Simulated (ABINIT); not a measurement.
# LaCu2: single point with PBE

The system is LaCu2.

```xyz
3
Lattice="4.3450 0.0000 0.0000 -2.1725 3.7629 0.0000 0.0000 0.0000 3.8190" Properties=species:S:1:pos:R:3 pbc="T T T"
La    0.0000    0.0000    0.0000
Cu    2.1725    1.2543    1.9095
Cu    0.0000    2.5086    1.9095
```

```json
{
 "Program": "ABINIT 10.8.3 (patched build)",
 "Task": "single point",
 "Functional": "PBE",
 "Potentials or basis": "JTH PAW PBE v2.0",
 "Cutoff": "707 eV",
 "k mesh": "7 × 7 × 7",
 "Occupations": "fermi-dirac, width 0.05 eV",
 "Spin": "no spin polarisation",
 "Fine-grid cutoff": "1306.15 eV",
 "Exchange and correlation inside the PAW spheres": "full angular mesh (pawxcdev 0, this build's default; the released program takes 1)"
}
```

```json
{"Pressure": "0.7 GPa", "Band gap on the k mesh": "none (metal or under the smearing width)", "Valence electrons inside the program's atomic spheres": "La 7.90; Cu 17.36"}
```

Stress tensor (GPa, compression positive):
```
0.33 0.00 0.00
0.00 0.33 0.00
0.00 0.00 1.37
```

Levels at points of the mesh, in eV from the Fermi level:
| k point | band 21 | band 22 | band 23 | band 24 | band 25 | band 26 | band 27 | band 28 |
| --- | --- | --- | --- | --- | --- | --- | --- | --- |
| (0.00, 0.00, 0.00) | -2.74 | -2.60 | -2.60 | 0.22 | 0.22 | 0.55 | 1.68 | 1.84 |

Wall time 5.8 min on 1 thread of Arm Neoverse N1, with other jobs on the host, peak memory 0.23 GiB.

The run has no spin-orbit coupling, so splittings on La are missing.
